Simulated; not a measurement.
Input and command of a plane-wave DFT calculation:

```yaml
crystal:
  lattice:
    - [-1.6397376616, -2.8401089409, 0.0]
    - [1.6397376615, -2.8401089409, 0.0]
    - [0.0, -3.3132710904, 10.5862609187]
  atoms:
    - { symbol: Zn, position: [0.1386627228, 0.1386627228, 0.9052013439] }
    - { symbol: Zn, position: [0.4303127228, 0.4303127228, 0.4052013439] }
    - { symbol: Zn, position: [0.2428043894, 0.2428043894, 0.1552013439] }
    - { symbol: Zn, position: [-0.0488456106, -0.0488456106, 0.6552013439] }
    - { symbol: O, position: [0.6113997756, 0.6113997756, 0.0947486561] }
    - { symbol: O, position: [0.3197497756, 0.3197497756, 0.5947486561] }
    - { symbol: O, position: [0.1322414422, 0.1322414422, 0.3447486561] }
    - { symbol: O, position: [-0.1594085578, -0.1594085578, 0.8447486561] }
basis:
  ecutwfc: 420
kpoints:
  mp_grid: { grid: [9, 9, 3] }
hamiltonian:
  xc: pbe
scf:
  occupations: { method: gaussian, width: 0.05 }
output:
  forces: true
  stress: true
  eigenvalues: true
```

```bash
dft run input.yaml --threads 2 --pin off --max-ram 5120MiB --backend cpu --events-out ev --progress --plain --runs-dir out
```

Processor: Arm Neoverse V2, 2 threads, on a host shared with other jobs.

Q: How long does it run, and how much memory does it take?

A: About 13 s on 2 threads of Arm Neoverse V2 (shared host), peak memory 0.48 GiB. It solves 44 bands at 70 k points (the mesh reduced by the symmetry that the task leaves, which can be less than the crystal's) with about 1967 plane waves, in 8 SCF iterations.
